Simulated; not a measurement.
# Ga2Pt: properties at the relaxed cell

One table from this session's results is given with a row withheld; the runs are named, their logs left out.

Method: DFT r2SCAN, scalar-relativistic, plane waves, PAW.

1 further run of the same task is left out (set aside as unsound or not needed).

## The system as given

Symmetry: Fm-3m, No. 225, cubic system. The conventional cell has a = 5.933 Å, b = 5.933 Å, c = 5.933 Å, α = 90.00°, β = 90.00°, γ = 90.00°. Around Ga (site symmetry -43m) lie 4 Pt at 2.57 Å. Around Pt (site symmetry m-3m) lie 8 Ga at 2.57 Å.

Coordinates:

```cif
data_structure
_symmetry_space_group_name_H-M 'Fm-3m'
_symmetry_Int_Tables_number 225
_cell_length_a 5.9334
_cell_length_b 5.9334
_cell_length_c 5.9334
_cell_angle_alpha 90.000
_cell_angle_beta 90.000
_cell_angle_gamma 90.000
_cell_volume 208.88
loop_
_atom_site_label
_atom_site_type_symbol
_atom_site_symmetry_multiplicity
_atom_site_Wyckoff_symbol
_atom_site_fract_x
_atom_site_fract_y
_atom_site_fract_z
_atom_site_occupancy
Ga1 Ga 8 c 0.25000 0.75000 0.75000 1
Pt1 Pt 4 a 0.00000 0.00000 0.00000 1
```

This cell was relaxed beforehand with the same method: volume 17.41 Å³/atom, gap on the mesh none (metal).

The first run:

input.yaml reads:

```yaml
crystal:
  lattice:
    - [0.0, 2.9666903083, 2.9666903083]
    - [2.9666903083, 0.0, 2.9666903083]
    - [2.9666903083, 2.9666903083, 0.0]
  atoms:
    - { symbol: Ga, position: [0.25, 0.25, 0.25] }
    - { symbol: Ga, position: [0.75, 0.75, 0.75] }
    - { symbol: Pt, position: [0.0, 0.0, 0.0] }
basis:
  ecutwfc: 500
kpoints:
  mp_grid: { grid: [12, 12, 12] }
  band_path:
    path:
      - [[0.0, 0.0, 0.0], [0.5, 0.0, 0.5], [0.625, 0.25, 0.625]]
      - [[0.375, 0.375, 0.75], [0.0, 0.0, 0.0], [0.5, 0.5, 0.5], [0.5, 0.25, 0.75], [0.5, 0.0, 0.5]]
    npoints: 14
hamiltonian:
  xc: r2scan
scf:
  occupations: { method: gaussian, width: 0.1 }
  n_extra_bands: 7
output:
  forces: true
  stress: true
  eigenvalues: true
  populations: true
  dos: { projected: true, de: 0.02, nscf_kmesh: { grid: [18, 18, 18] } }
  bader: true
  write_density: true
  write_potential: true
  elf: true
  volumetric_format: npy
```

Command:

```
dft run input.yaml --threads 1 --pin off --max-ram 2560MiB --backend cpu --events-out ev --progress --plain --runs-dir out
```

Among the steps run: Bands, states and charges; The cell as listed, for comparison; Volume × 0.97; The cell scaled to 1.03 of its volume; Volume × 0.94; Volume × 1.06; Volume × 0.91; Volume × 1.10; The cell scaled to 0.88 of its volume.

One table of the session follows, with a row left open; its other results are not shown here.

It belongs to the step «Equation of state». 

```
volume (Å³/atom)  energy above the lowest point (meV/atom)  pressure (GPa)
          15.318                                     136.2           23.80
          15.840                                         ?               ?
          16.363                                      29.7            9.75
          16.885                                       7.0            4.42
          17.407                                       0.0           -0.01
          17.929                                       6.2           -3.70
          18.451                                      23.4           -6.75
          19.148                                      60.2           -9.94
```

Q: Estimate the row for volume (Å³/atom) = 15.840 from the others.

Worked estimate for «energy above the lowest point (meV/atom)». A straight line through the neighbours (15.318, 136.2) and (16.363, 29.7) gives 136.2 + (29.7 − 136.2) × (15.840 − 15.318) / (16.363 − 15.318) = 83.0; a parabola fitted to 3 rows on both sides gives 72.8.

As computed: energy above the lowest point (meV/atom): 71.5; pressure (GPa): 16.14. In «energy above the lowest point (meV/atom)» the line misses by +11.5 and the parabola by +1.3.

Timing: 9 of the runs behind this (r2SCAN single point; inputs of 3 atoms) needed 10 to 61 s of wall time each (median 14 s), on one thread of Arm Neoverse V2. The hosts were shared, so the times are rough. The program was a development build.
